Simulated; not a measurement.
A relaxation computed with an electronic-structure code, from input to last step.

```yaml
crystal:
  lattice:
    - [6.1718860354, 0.0, 0.0]
    - [0.0, 2.8279548823, 2.781436514]
    - [0.0, -2.8279548823, 2.781436514]
  atoms:
    - { symbol: Li, position: [0.5, 0.5012848862, 0.5012848862] }
    - { symbol: Li, position: [0.0, 0.5012848862, 0.5012848862] }
    - { symbol: H, position: [0.25, 0.1304163818, 0.9893201767] }
    - { symbol: H, position: [0.75, 0.9893201767, 0.1304163818] }
    - { symbol: S, position: [0.75, 0.9990315942, 0.4726620748] }
    - { symbol: S, position: [0.25, 0.4726620748, 0.9990315942] }
basis:
  ecutwfc: 500
kpoints:
  mp_grid: { grid: [4, 6, 6] }
hamiltonian:
  xc: r2scan
scf:
  occupations: { method: gaussian, width: 0.02 }
output:
  forces: true
  stress: true
  eigenvalues: true
relax:
  adjacent_minimum: "off"
  f_tol: 0.01
  max_steps: 30
  cell: { stress_tol: 0.1, fix: [volume] }
```

```bash
dft run input.yaml --threads 1 --pin off --max-ram 2560MiB --backend cpu --events-out ev --progress --plain --runs-dir out
```

Level of theory: DFT r2SCAN, scalar-relativistic, plane waves, PAW.

The volume is held at 1.03 times that of the relaxed cell.

Of 5 frames 4 are shown, positions in Å and forces in eV/Å; the SCF threshold varies from step to step. Steps run on the plane waves of an earlier cell, with a Pulay correction in the pressure. The basis is chosen afresh for the last frame, the zero of the energies, and at times for earlier ones too; energy and pressure step there, also at an unchanged geometry.

```xyz
6
Lattice="6.1719 0.0000 0.0000 0.0000 2.8280 2.7814 0.0000 -2.8280 2.7814" Properties=species:S:1:pos:R:3:forces:R:3 pbc="T T T" step=1 free_energy_over_end_meV_per_atom=0.74 pressure_GPa=-1.11
Li    3.0859    0.0000    2.7886    0.0000    0.0000   -0.0069
Li    0.0000    0.0000    2.7886    0.0000    0.0000   -0.0069
H     1.5430   -2.4289    3.1145    0.0000    0.2228    0.2342
H     4.6289    2.4289    3.1145    0.0000   -0.2228    0.2342
S     4.6289    1.4885    4.0934    0.0000    0.2132   -0.2274
S     1.5430   -1.4885    4.0934    0.0000   -0.2132   -0.2274
6
Lattice="6.1711 0.0000 0.0000 0.0000 2.8258 2.7839 0.0000 -2.8258 2.7839" Properties=species:S:1:pos:R:3:forces:R:3 pbc="T T T" step=2 free_energy_over_end_meV_per_atom=0.13 pressure_GPa=-0.81
Li    3.0855    0.0000    2.7828    0.0000    0.0000    0.0028
Li    0.0000    0.0000    2.7828    0.0000    0.0000    0.0028
H     1.5428   -2.4174    3.1260    0.0000    0.0879    0.0926
H     4.6283    2.4174    3.1260    0.0000   -0.0879    0.0926
S     4.6283    1.4797    4.0966    0.0000    0.0949   -0.0952
S     1.5428   -1.4797    4.0966    0.0000   -0.0949   -0.0952
6
Lattice="6.1694 0.0000 0.0000 0.0000 2.8225 2.7879 0.0000 -2.8225 2.7879" Properties=species:S:1:pos:R:3:forces:R:3 pbc="T T T" step=3 free_energy_over_end_meV_per_atom=0.00 pressure_GPa=-0.62
Li    3.0847    0.0000    2.7874    0.0000    0.0000    0.0006
Li    0.0000    0.0000    2.7874    0.0000    0.0000    0.0006
H     1.5424   -2.4191    3.1337    0.0000   -0.0074   -0.0053
H     4.6271    2.4191    3.1337    0.0000    0.0074   -0.0053
S     4.6271    1.4836    4.0987    0.0000   -0.0105    0.0046
S     1.5424   -1.4836    4.0987    0.0000    0.0105    0.0046
6
Lattice="6.1695 0.0000 0.0000 0.0000 2.8211 2.7893 0.0000 -2.8211 2.7893" Properties=species:S:1:pos:R:3:forces:R:3 pbc="T T T" step=5 free_energy_over_end_meV_per_atom=0.00 pressure_GPa=-0.62
Li    3.0847    0.0000    2.7873    0.0000    0.0000    0.0010
Li    0.0000    0.0000    2.7873    0.0000    0.0000    0.0010
H     1.5424   -2.4204    3.1377    0.0000   -0.0027   -0.0023
H     4.6271    2.4204    3.1377    0.0000    0.0027   -0.0023
S     4.6271    1.4817    4.0999    0.0000   -0.0032    0.0014
S     1.5424   -1.4817    4.0999    0.0000    0.0032    0.0014
```

The run took 77 s on 1 thread of Arm Neoverse V1, on a shared host, peak memory 0.52 GiB.